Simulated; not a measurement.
# 1 layer of TiSe2: levels at named points, part 2 of 2

Take 1 layer of TiSe2 out of the relaxed bulk and relax. Aim: the gap, band edges and levels at named points of 1 layer of TiSe2.

unnamed code; DFT PBE+D3(BJ), scalar-relativistic, plane waves, PAW. Steps at another level of theory say so in their titles or inputs.

**5. Levels with HSE06**

A COD entry behind a cell of this session may itself be a prediction, so a difference from it is no test against experiment.

File input.yaml:

```yaml
crystal:
  lattice:
    - [3.4837454414, 0.0, 0.0]
    - [-1.7418727207, 3.0170120526, 0.0]
    - [0.0, 0.0, 32.2177238586]
  atoms:
    - { symbol: Se, position: [0.6666666667, 0.3333333333, 0.4514484436] }
    - { symbol: Ti, position: [0.0, 0.0, 0.5] }
    - { symbol: Se, position: [0.3333333333, 0.6666666667, 0.5485515564] }
  periodic: [true, true, false]
basis:
  ecutwfc: 420
kpoints:
  mp_grid: { grid: [6, 6, 1] }
  band_path:
    path:
      - [0.0, 0.0, 0.0]
      - [0.5, 0.0, 0.0]
      - [0.3333333333, 0.3333333333, 0.0]
      - [0.0, 0.46666667, 0.0]
    npoints: 1
hamiltonian:
  xc: hse06
scf:
  occupations: { method: gaussian, width: 0.1 }
  n_extra_bands: 6
output:
  eigenvalues: true
  write_density: true
  write_potential: true
  elf: true
  volumetric_format: npy
```

Launch:

```console
dft run input.yaml --threads 2 --pin off --max-ram 5120MiB --backend cpu --events-out ev --progress --plain --runs-dir out
```

Log:

```text
Warning: RAYON_NUM_THREADS=2 ignored (pool sized by the plan → 2); use --threads N
scf.n_extra_bands = 6 over 22 filled bands (N_el = 44.0): the run solves 28 bands
Engine: dft, x86_64-unknown-linux-gnu
Pseudopotentials: kind: paw
Pseudopotential: Se, paw, valence charge 16, recommended cutoff 420 eV (normal), Se.paw
Pseudopotential: Ti, paw, valence charge 12, recommended cutoff 420 eV (normal), Ti.paw
Functional definition: HSE06
  parameter a = 0.25
  parameter omega = 0.11/bohr
  exchange = pbe_x - a*pbe_x_sr(omega) + a*exact_x_sr(omega)
  correlation = pbe_c
Crystal: 3 atoms, lattice volume = 338.624 Å³
Basis set: ecut = 420 eV, 6593 PW (Γ)
Bands: 28, of which v1, the nominal top of the filled ones, is band 22 counted from 1 (21 counted from 0)
Symmetry: 12 space group operations
Space group: P-3m1 (ITA 164), of the structure as read, at distance tolerance 7.0e-5 Å
k-points: 7 of 36
Non-local potential: Se, projectors of the file, l = 0: 2, l = 1: 2, l = 2: 3, l = 3: 1
Non-local potential: Ti, projectors of the file, l = 0: 3, l = 1: 2, l = 2: 3, l = 3: 1
PAW form: soft (Blöchl's): semilocal exchange-correlation on the pseudo side does not see the compensation charge
PAW frozen core: Se, regenerated for the run's functional, and the local potential with it (the file was generated under x = pbe(κ = 0.804, μ = 0.2195149727645171), c = pbe(β = 0.06672455060314922))
PAW frozen core: Ti, regenerated for the run's functional, and the local potential with it (the file was generated under x = pbe(κ = 0.804, μ = 0.2195149727645171), c = pbe(β = 0.06672455060314922))
PAW one-centre angular grid: Se, 590 points (default); XC on 64 Gauss nodes
PAW one-centre angular grid: Ti, 590 points (default); XC on 64 Gauss nodes
Initial density: superposition of atomic densities (neutral atoms: chi_scale 0, normalization atom), corrected by the library's trained network
Initial wavefunctions: pseudopotential atomic-orbital guess
Functional: x = pbe(κ = 0.804, μ = 0.2195149727645171), c = pbe(β = 0.06672455060314922), warm-up for x = pbe(κ = 0.804, μ = 0.2195149727645171) + 0.25 (exact − pbe) at short range (hse, ω = 0.20786987370883472 Å⁻¹), c = pbe(β = 0.06672455060314922); HSE06 as pw.x's `hse` composes it (authors' and Libxc's form: `xc: wpbeh`)
SCF iter   1: F=—  HF=-13441.171393 eV  |F-HF|=—  |Δ(HF+E_count)|=         —  Δρ=9.72e-4  dr2=4.34e-3  ethr=1.77e-3  ⟨swp⟩=13.9  Hψ=846  notcnv=0
preconditioner: auto → none  [insulator: Δε(μ)=0.167 eV  Ē_g=7.805 eV  σ=0.100 eV  W_gap=0.61  n_scr=18 (ndim 8)  ℏωp=8.1 eV  f_vac=0.786  D(μ)=1.13/eV (n_scr^D=6)]
SCF iter   2: F=—  HF=-13441.176067 eV  |F-HF|=—  |Δ(HF+E_count)|=   4.67e-3  Δρ=2.06e-3  dr2=3.29e-2  ethr=9.86e-6  ⟨swp⟩=4.9  Hψ=568  notcnv=0  defer=2
SCF iter   3: F=—  HF=-13441.172870 eV  |F-HF|=—  |Δ(HF+E_count)|=   3.20e-3  Δρ=5.30e-4  dr2=2.14e-3  ethr=9.86e-6  ⟨swp⟩=4.3  Hψ=496  notcnv=0  defer=1
iter 4 solved again at ethr=1.48e-7 eV; its pass at ethr=4.87e-6 eV (dr2=6.52e-5 eV) is discarded
SCF iter   4: F=—  HF=-13441.173030 eV  |F-HF|=—  |Δ(HF+E_count)|=   1.60e-4  Δρ=1.29e-4  dr2=5.07e-5  ethr=1.48e-7  ⟨swp⟩=4.0  Hψ=816  notcnv=0
eigensolver tolerance schedule: the retry pair's looser diagonalisation over-reported the residual by 0.29 of it (diagonalisation noise at 0.30 of the residual, at the tolerance the schedule requests for it); recorded, not acted on — ethr = c·dr2/N_el stays at c = 1.0e-1
SCF iter   5: F=—  HF=-13441.173167 eV  |F-HF|=—  |Δ(HF+E_count)|=   1.37e-4  Δρ=3.12e-5  dr2=2.85e-6  ethr=1.15e-7  ⟨swp⟩=4.0  Hψ=407  notcnv=0  defer=3
SCF iter   6: F=—  HF=-13441.173179 eV  |F-HF|=—  |Δ(HF+E_count)|=   1.12e-5  Δρ=8.72e-6  dr2=2.24e-7  ethr=6.48e-9  ⟨swp⟩=4.0  Hψ=427  notcnv=0  defer=2
SCF iter   7: F=—  HF=-13441.173179 eV  |F-HF|=—  |Δ(HF+E_count)|=   3.20e-7  Δρ=2.28e-6  dr2=2.60e-8  ethr=5.09e-10  ⟨swp⟩=4.0  Hψ=533  notcnv=0
SCF iter   8: F=—  HF=-13441.173179 eV  |F-HF|=—  |Δ(HF+E_count)|=  3.09e-11  Δρ=7.57e-7  dr2=2.33e-9  ethr=5.92e-11  ⟨swp⟩=3.3  Hψ=395  notcnv=0
SCF iter   9: F=-13441.173179 eV  HF=-13441.173179 eV  |F-HF|=1.67e-10  |Δ(HF+E_count)|=   2.09e-9  Δρ=1.09e-7  dr2=5.43e-11  ethr=5.31e-12  ⟨swp⟩=4.0  Hψ=535  notcnv=0
SCF 1 converged in 9 iterations: F = -13441.173179 eV  dr2 = 5.43e-11
Initial density: handed on by an earlier stage of this run
Initial wavefunctions: those handed on with the density
Functional: x = pbe(κ = 0.804, μ = 0.2195149727645171) + 0.25 (exact − pbe) at short range (hse, ω = 0.20786987370883472 Å⁻¹), c = pbe(β = 0.06672455060314922); HSE06 as pw.x's `hse` composes it (authors' and Libxc's form: `xc: wpbeh`)
Exchange kernel: α = 0.2500, screened, ω = 0.2079 Å⁻¹, Wigner–Seitz truncation, v(0) = 1046.0026 eV·Å³, q-mesh 6×6×1, nearest image of the exchange supercell L = 20.90 Å, pair-density grid 18×18×144, without the augmentation charges, whose exchange is taken in its separable form by FFT convolution over the k-point mesh (sized by the pseudopotential files, 24×24×216 at the most), smooth part of the exact exchange by density-matrix convolution
Frozen-core exchange: fock
iter 1 solved again at ethr=3.25e-3 eV; its pass at ethr=1.00e-1 eV (dr2=1.43e0 eV) is discarded
SCF iter   1: F=—  HF=-13443.966366 eV  |F-HF|=—  |Δ(HF+E_count)|=         —  Δρ=1.45e-2  dr2=1.59e0  ethr=3.25e-3  ⟨swp⟩=4.3  Hψ=860  notcnv=0
preconditioner: auto → none  [insulator: Δε(μ)=0.226 eV  Ē_g=9.574 eV  σ=0.100 eV  W_gap=0.89  n_scr=18 (ndim 8)  ℏωp=8.1 eV  f_vac=0.786  D(μ)=0.43/eV (n_scr^D=4)]
SCF iter   2: F=—  HF=-13445.070619 eV  |F-HF|=—  |Δ(HF+E_count)|=    1.10e0  Δρ=3.86e-2  dr2=1.17e1  ethr=3.25e-3  ⟨swp⟩=5.0  Hψ=590  notcnv=0  recentre
SCF iter   3: F=—  HF=-13443.758975 eV  |F-HF|=—  |Δ(HF+E_count)|=    1.31e0  Δρ=2.87e-3  dr2=4.22e-2  ethr=3.25e-3  ⟨swp⟩=4.7  Hψ=538  notcnv=0
SCF iter   4: F=—  HF=-13443.751192 eV  |F-HF|=—  |Δ(HF+E_count)|=   7.78e-3  Δρ=1.08e-3  dr2=6.72e-3  ethr=8.47e-5  ⟨swp⟩=3.7  Hψ=497  notcnv=0
SCF iter   5: F=—  HF=-13443.771606 eV  |F-HF|=—  |Δ(HF+E_count)|=   2.04e-2  Δρ=7.19e-4  dr2=1.86e-3  ethr=9.47e-6  ⟨swp⟩=4.3  Hψ=590  notcnv=0
SCF iter   6: F=—  HF=-13443.771313 eV  |F-HF|=—  |Δ(HF+E_count)|=   2.92e-4  Δρ=3.12e-4  dr2=3.17e-4  ethr=3.83e-6  ⟨swp⟩=2.7  Hψ=358  notcnv=0
SCF iter   7: F=—  HF=-13443.772201 eV  |F-HF|=—  |Δ(HF+E_count)|=   8.88e-4  Δρ=2.24e-4  dr2=3.31e-4  ethr=2.99e-7  ⟨swp⟩=4.4  Hψ=484  notcnv=0
SCF iter   8: F=-13443.772146 eV  HF=-13443.772154 eV  |F-HF|=8.40e-6  |Δ(HF+E_count)|=   4.72e-5  Δρ=4.19e-5  dr2=1.52e-5  ethr=2.99e-7  ⟨swp⟩=2.7  Hψ=357  notcnv=0
SCF 2 stopped early in 8 iterations: F = -13443.772146 eV  dr2 = 1.52e-5
hybrid outer 1: dexx = +2.553e-2 eV, tail = 1.97e-4 eV
Exchange kernel: α = 0.2500, screened, ω = 0.2079 Å⁻¹, Wigner–Seitz truncation, v(0) = 1046.0026 eV·Å³, q-mesh 6×6×1, nearest image of the exchange supercell L = 20.90 Å, pair-density grid 18×18×144, without the augmentation charges, whose exchange is taken in its separable form by FFT convolution over the k-point mesh (sized by the pseudopotential files, 24×24×216 at the most), smooth part of the exact exchange by density-matrix convolution
Frozen-core exchange: fock
SCF iter   1: F=—  HF=-13443.772116 eV  |F-HF|=—  |Δ(HF+E_count)|=         —  Δρ=4.04e-5  dr2=3.68e-6  ethr=2.24e-6  ⟨swp⟩=9.4  Hψ=486  notcnv=0
preconditioner: auto → none  [insulator: Δε(μ)=0.228 eV  Ē_g=9.161 eV  σ=0.100 eV  W_gap=0.66  n_scr=18 (ndim 8)  ℏωp=8.1 eV  f_vac=0.786  D(μ)=0.91/eV (n_scr^D=6)]
SCF iter   2: F=—  HF=-13443.772119 eV  |F-HF|=—  |Δ(HF+E_count)|=   2.46e-6  Δρ=2.14e-5  dr2=2.77e-6  ethr=7.15e-9  ⟨swp⟩=4.4  Hψ=624  notcnv=0
SCF iter   3: F=—  HF=-13443.772119 eV  |F-HF|=—  |Δ(HF+E_count)|=   2.66e-7  Δρ=9.30e-6  dr2=1.08e-6  ethr=5.08e-9  ⟨swp⟩=2.0  Hψ=352  notcnv=0
SCF iter   4: F=—  HF=-13443.772122 eV  |F-HF|=—  |Δ(HF+E_count)|=   3.47e-6  Δρ=1.42e-5  dr2=1.47e-6  ethr=7.44e-10  ⟨swp⟩=4.6  Hψ=561  notcnv=0  defer=3
iter 5 solved again at ethr=6.33e-11 eV; its pass at ethr=7.44e-10 eV (dr2=2.78e-8 eV) is discarded
SCF iter   5: F=-13443.772122 eV  HF=-13443.772122 eV  |F-HF|=2.94e-8  |Δ(HF+E_count)|=   2.09e-7  Δρ=2.41e-6  dr2=4.44e-8  ethr=6.33e-11  ⟨swp⟩=3.3  Hψ=792  notcnv=0  defer=8
SCF 3 converged in 5 iterations: F = -13443.772122 eV  dr2 = 4.44e-8
hybrid outer 2: dexx = +4.111e-6 eV, tail = 1.91e-7 eV, Δε = 2.62e-3 eV (about 1.27e-4 eV left of the loop's levels)
NSCF: frozen V_eff on 4 k-points
WARN: The output density's exchange-correlation potential varies sharply where the density is thin. Do not read a vacuum level from v_tot or v_xc, or from such a field of the output density. On a cell that repeats whose density bears no net charge and no dipole along the vacuum's axis use v_es (v_loc + v_h of the components); under efield.dipole_correction with no amplitude use v_es + v_field, which holds any external_charges[].barrier, or the levels of the report's work_function block, which leave it out; under a non-zero efield.amplitude the vacuum is tilted and has no level; on a cell that repeats and bears such a dipole with no correction it is tilted too, and efield.dipole_correction with no amplitude gives each side of its ramp a level where efield: is served; in a cell that repeats whose density bears a net charge (total_charge, or a fill off its count) it is curved and has none; of a slab under crystal.periodic whose density bears no net charge use v_es, which has a level on each side, short of where the two are joined; of another it falls or rises all the way out and has none; of a slab beside external_charges read slab_vacuum_level instead, which it has where they leave it neutral. The grid or the basis barely resolves most such structure, and the values can differ between equally converged runs; as a rule a tighter scf.convergence.dr2_threshold does not remove it. Where the density itself ripples (under the LDA too) a higher basis.ecutwfc lessens it. The files hold the spikes' plane waves up to the density's cutoff. Files: v_tot_of_output_density and the like, and their columns of v_z.tsv (output.write_potential); v_xc_of_output_density and the like, and their columns of v_comp_z.tsv (output.write_potential_components). Measured: with its Gaussian average of σ = 0.25 Å subtracted twice, the exchange-correlation potential is over 0.1 eV at 3322 of the grid points where the equally averaged density (valence and model cores) is under 1e-3 e/Å³, and 0.657 eV at the most among them, at an averaged density of 1.8e-4 e/Å³. The input density's (outcome.potential() and, of a run that writes arrays, v_tot and v_xc) is over 0.1 eV, so measured, at 3334 points of its own thin density, 0.657 eV at the most. See output.write_potential in the manual, Limitations
hybrid SCF converged: 2 outer / 13 inner (+9 warm-up), last move |dexx| = 4.11e-6 eV, tail = 1.91e-7 eV
Stability not checked: this state was not tested for a lower state beside it, because the functional holds exact exchange (a hybrid, or Hartree-Fock), whose exchange loop this test does not read (fock_operator; see scf.lower_state_search)
Free energy (F): -13443.772122 eV
Frozen-core exchange: fock
Harris-Foulkes:  -13443.772122 eV  (|F-HF|=2.94e-8)
Internal energy: -13443.767595 eV  (E = F + TS)
E sigma→0 (E₀):  -13443.769858 eV
Entropy (-TS):   -0.004528 eV (-1.509 meV/atom)
Fermi energy:    -5.207964 eV
--- Per-component energies (eV) ---
  E_band       = -1711.572742
  E_kinetic    = 507.331469
  E_local      = -112643.650601  (includes V_loc(G=0)·N_el)
  E_nonlocal   = -1189.356407
  E_hartree    = 55892.400850
  E_xc         = -247.156457
  E_vxc        = -256.138788  (∫ρ·V_xc dr)
  E_exx        = -176.057589  (= α·E_x^exact, valence–valence)
  E_paw        = -4750.424497  (= ΣΔE_a)
  E_vpaw       = 437.559129  (= ΣTr[D̂ρ^β])
  E_aug_tail   = -0.001087  (compensation charges beyond the density's cutoff)
  E_ewald      = 49165.460621
  E_core_change = -2.313898  (= ΣΔE_core)
  E_smearing   = -0.004528  (= −TS)
  E_closure    = 0.000000  (closes the sum)
  Σ components = -13443.772122   (vs F -13443.772122, Δ=-1.82e-12)
--- Band table (eV; the first three rows and the last of 7) ---
  k-point 0: bands = ["-68.1362", "-56.7828", "-56.7828", "-56.7826", "-56.7826", "-56.7605", "-56.7605", "-56.7601", "-56.7601", "-56.7495", "-56.7491", "-42.7249", "-42.6990", "-42.6990", "-20.9088", "-19.8489", "-10.9350", "-8.1910", "-8.1910", "-7.4709", "-4.9935", "-4.9935", "-4.5378", "-4.5378", "-4.1013", "-1.3538", "-1.3538", "-0.4999"]
  k-point 1: bands = ["-68.1337", "-56.7826", "-56.7826", "-56.7822", "-56.7820", "-56.7607", "-56.7606", "-56.7601", "-56.7601", "-56.7492", "-56.7488", "-42.7294", "-42.7188", "-42.7061", "-20.5704", "-19.6866", "-10.5295", "-9.2246", "-8.1455", "-7.3987", "-6.9045", "-6.1198", "-4.5176", "-3.5629", "-3.4601", "-2.4105", "-1.6361", "0.0624"]
  k-point 2: bands = ["-68.1287", "-56.7827", "-56.7823", "-56.7810", "-56.7809", "-56.7610", "-56.7608", "-56.7603", "-56.7601", "-56.7485", "-56.7483", "-42.7899", "-42.7201", "-42.7066", "-19.7654", "-19.3248", "-10.4992", "-10.0644", "-9.3269", "-8.2556", "-7.5010", "-6.7908", "-5.0092", "-3.2912", "-3.0033", "-1.9619", "-1.6134", "0.8805"]
  k-point 6: bands = ["-68.1249", "-56.7817", "-56.7811", "-56.7811", "-56.7809", "-56.7610", "-56.7610", "-56.7606", "-56.7603", "-56.7480", "-56.7480", "-42.7829", "-42.7829", "-42.6980", "-19.0164", "-19.0164", "-10.2914", "-10.2672", "-10.2672", "-8.8991", "-8.4413", "-8.4413", "-3.4983", "-3.3017", "-3.3017", "-2.0609", "-2.0609", "1.9034"]
  the weakly bound empty levels are not read free of the cell's end (exact_exchange)
```

Wall time 4.1 min (2 threads of Intel Xeon at 2.70GHz, shared host); peak memory 4.3 GiB.

Levels at named points, in eV from the top of the last band filled by count:

```csv
point,band 20,band 21,band 22,band 23,band 24,band 25
Γ,-2.48,0.00,0.00,0.46,0.46,0.89
M,-3.42,-2.99,-1.89,-0.24,1.68,2.21
K,-3.91,-3.45,-3.45,1.50,1.69,1.69
bottom*,-3.42,-2.98,-1.89,-0.23,1.68,2.20
```

* Points where the relaxation's level has its edges, typed into the path; another level's edges can lie beside them.

**6. The ladder**

```csv
level,k mesh,gap (eV),least direct gap (eV),top at,bottom at,vacuum less top (eV),vacuum less bottom (eV),CPU time (s)
PBE+D3(BJ) on the hybrid's mesh,6×6×1,0.00,0.09,Γ,M,4.76,5.35,12
HSE06,6×6×1,0.00,0.46,Γ,M,4.99,5.24,460
```

Gaps are by band count over the mesh and the named points; a gap of 0 means that the bands overlap or touch.

**7. Summary of results**

The summary covers parts 1 to 2.

| quantity | value |
| --- | --- |
| energy to take the layers out | 35.7 meV/Å² |
| gap, HSE06 | 0.00 eV |

What this shows: At HSE06 the bands touch or overlap.
